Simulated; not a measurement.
Computed with DFT PBE, scalar-relativistic, plane waves, PAW, and for the lanthanide a 4f-in-core norm-conserving potential. All cells share a 690 eV cutoff and Γ-centred k meshes spaced about 0.3 Å⁻¹ or finer (0.25 for metals, 2π included). No spin polarisation.

Temperature and zero-point effects are left out.

Two forms of Tb2Tl were relaxed alike.

A.

```cif
data_structure
_symmetry_space_group_name_H-M 'Fm-3m'
_symmetry_Int_Tables_number 225
_cell_length_a 7.3550
_cell_length_b 7.3550
_cell_length_c 7.3550
_cell_angle_alpha 90.000
_cell_angle_beta 90.000
_cell_angle_gamma 90.000
_cell_volume 397.87
loop_
_atom_site_label
_atom_site_type_symbol
_atom_site_symmetry_multiplicity
_atom_site_Wyckoff_symbol
_atom_site_fract_x
_atom_site_fract_y
_atom_site_fract_z
_atom_site_occupancy
Tb1 Tb 8 c 0.25000 0.75000 0.75000 1
Tl1 Tl 4 a 0.00000 0.00000 0.00000 1
```

B.

```cif
data_structure
_symmetry_space_group_name_H-M 'P-3m1'
_symmetry_Int_Tables_number 164
_cell_length_a 5.2745
_cell_length_b 5.2745
_cell_length_c 3.6799
_cell_angle_alpha 90.000
_cell_angle_beta 90.000
_cell_angle_gamma 120.000
_cell_volume 88.66
loop_
_atom_site_label
_atom_site_type_symbol
_atom_site_symmetry_multiplicity
_atom_site_Wyckoff_symbol
_atom_site_fract_x
_atom_site_fract_y
_atom_site_fract_z
_atom_site_occupancy
Tb1 Tb 2 d 0.33333 0.66667 0.27006 1
Tl1 Tl 1 a 0.00000 0.00000 0.00000 1
```

Question: Which form is favoured at zero pressure, and by what margin per atom?

Answer: B is lower, by 97 meV/atom. A has the fluorite type, space group Fm-3m (No. 225), 33.2 Å³/atom and no gap on its mesh; B has space group P-3m1 (No. 164), 29.6 Å³/atom and no gap. Counting all near atoms (those within 1.25 times the shortest distance at each site; a plus sign parts nearer from farther groups), A has Tb 4+6, Tl 8 and B has Tb 11, Tl 6+2. The denser one is the lower, and pressure would at first widen the difference. In A, Tb has 4 Tl at 3.18 Å and 6 Tb at 3.68 Å; Tl is surrounded by 8 Tb at 3.18 Å. In B, Tb is surrounded by 3 Tl at 3.20 Å, 8 Tb at 3.48–3.68 Å and 3 Tl at 4.06 Å; around Tl lie 6 Tb at 3.20 Å, 2 Tl at 3.68 Å and 6 Tb at 4.06 Å. Both come from trial cells of a structure search. A cell as deposited in COD, relaxed alike to Ni2In type, P6_3/mmc, lies 124 meV/atom below the lower of the two.

These runs have no spin–orbit coupling, which can matter for Tl. Cells relaxed within their symmetry can be saddle points.

The lanthanide is trivalent by construction, without f bands, f moments or other valences.

Run times: 3 of the runs behind this (PBE cell relaxation; inputs of 3 to 6 atoms) needed 70 s to 5.2 min of wall time each, on one thread of Intel Xeon at 2.5 GHz (Skylake/Cascade Lake). Launch command: `dft run input.yaml --threads 1 --pin off --max-ram 2816MiB --backend cpu --events-out ev --progress --plain --runs-dir out`. The hosts were shared with other jobs. The program was a development build.
